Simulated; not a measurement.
# Ba2CoWO6 (Fm-3m): which magnetic order lies lowest

The task here is to estimate one member of a computed series from the others.

Computed with an electronic-structure code (DFT PBE, scalar-relativistic, plane waves, PAW, unless a step's input says otherwise).

## The system as given

The structure is cubic, space group Fm-3m (No. 225). The conventional cell has a = 8.140 Å, b = 8.140 Å, c = 8.140 Å, α = 90.00°, β = 90.00°, γ = 90.00°. Around Ba (site symmetry -43m) lie 12 O at 2.88 Å. Co (site symmetry m-3m) is surrounded by 6 O at 2.12 Å. Around W (site symmetry m-3m) lie 6 O at 1.95 Å. O (site symmetry 4mm) has 1 W at 1.95 Å and 1 Co at 2.12 Å as nearest neighbours.

Structure file:

```cif
data_structure
_symmetry_space_group_name_H-M 'Fm-3m'
_symmetry_Int_Tables_number 225
_cell_length_a 8.1402
_cell_length_b 8.1402
_cell_length_c 8.1402
_cell_angle_alpha 90.000
_cell_angle_beta 90.000
_cell_angle_gamma 90.000
_cell_volume 539.38
loop_
_atom_site_label
_atom_site_type_symbol
_atom_site_symmetry_multiplicity
_atom_site_Wyckoff_symbol
_atom_site_fract_x
_atom_site_fract_y
_atom_site_fract_z
_atom_site_occupancy
Ba1 Ba 8 c 0.25000 0.75000 0.75000 1
Co1 Co 4 a 0.00000 0.00000 0.00000 1
W1 W 4 b 0.50000 0.00000 0.00000 1
O1 O 24 e 0.26084 0.00000 0.00000 1
```

An earlier run at PBE left this cell at 13.485 Å³/atom and 0.00 GPa (6×6×6 mesh).

Set-up of the first run:

The input, input.yaml:

```yaml
crystal:
  lattice:
    - [0.0, 4.0700795479, -4.0700795479]
    - [0.0, 4.0700795479, 4.0700795479]
    - [8.1401590958, 0.0, 0.0]
  atoms:
    - { symbol: Ba, position: [0.0, 0.5, 0.25] }
    - { symbol: Ba, position: [0.0, 1.5, 0.75] }
    - { symbol: Co, position: [0.0, 0.0, 0.0], spin: 3.0 }
    - { symbol: W, position: [0.0, 1.0, 0.5] }
    - { symbol: O, position: [0.0, 1.0, 0.2608370581] }
    - { symbol: O, position: [-0.2391629419, 0.7608370581, 0.5] }
    - { symbol: O, position: [0.0, 1.0, 0.7391629419] }
    - { symbol: O, position: [0.2391629419, 1.2391629419, 0.5] }
    - { symbol: O, position: [0.2391629419, 0.7608370581, 0.5] }
    - { symbol: O, position: [-0.2391629419, 1.2391629419, 0.5] }
    - { symbol: Ba, position: [0.5, 1.0, 0.75] }
    - { symbol: Ba, position: [0.5, 2.0, 1.25] }
    - { symbol: Co, position: [0.5, 0.5, 0.5], spin: 3.0 }
    - { symbol: W, position: [0.5, 1.5, 1.0] }
    - { symbol: O, position: [0.5, 1.5, 0.7608370581] }
    - { symbol: O, position: [0.2608370581, 1.2608370581, 1.0] }
    - { symbol: O, position: [0.5, 1.5, 1.2391629419] }
    - { symbol: O, position: [0.7391629419, 1.7391629419, 1.0] }
    - { symbol: O, position: [0.7391629419, 1.2608370581, 1.0] }
    - { symbol: O, position: [0.2608370581, 1.7391629419, 1.0] }
basis:
  ecutwfc: 420
  ecutrho_ratio: 4
kpoints:
  mp_grid: { grid: [4, 4, 4] }
hamiltonian:
  xc: pbe
scf:
  occupations: { method: gaussian, width: 0.05 }
  lower_state_search: "off"
output:
  forces: true
  stress: true
  eigenvalues: true
  populations: true
magnetization:
  spin_polarized: true
```

The run is started by

```console
$ dft run input.yaml --threads 4 --pin off --max-ram 10240MiB --backend cpu --events-out ev --progress --plain --runs-dir out
```

Steps of the session up to this table: Ferromagnetic, larger cell; Antiferromagnetic, propagation vector (1, 0, 0); Antiferromagnetic, propagation vector (1/2, 1/2, -1/2); No spin polarisation.

One table of the session follows, with a row left open; its other results are not shown here.

```
                                                 order  above the lowest (meV/atom)  largest moment (μB)  pressure (GPa)
                                         ferromagnetic                            ?                    ?               ?
       antiferromagnetic, propagation vector (1, 0, 0)                         10.0                 2.54             0.2
antiferromagnetic, propagation vector (1/2, 1/2, -1/2)                          0.0                 2.51             0.4
                                  no spin polarisation                         82.0                 0.00            -2.9
```

Estimate the missing values for ferromagnetic.

The run gave: above the lowest (meV/atom): 3.3; largest moment (μB): 2.53; pressure (GPa): 0.0. In the column «above the lowest (meV/atom)» it lies between antiferromagnetic, propagation vector (1/2, 1/2, -1/2) (0.0) and antiferromagnetic, propagation vector (1, 0, 0) (10.0).

The first row is the run of the earlier session that started with parallel moments (-3082.2818 eV/atom).

Limits of these values: Only these orders were tried, at zero temperature; the one found in experiment may not be among them.

Wall time of the runs with 10 to 20 atoms in the input, where recorded: PBE single point (5 runs), 2.2 s to 1.9 min each; PBE cell relaxation (2 runs), 50 s to 6.3 min each. They ran on 4 threads of Arm Neoverse V1. The times give a sense of scale, and aren't a controlled comparison. The hosts were shared, so the times are rough. The program was a development build.
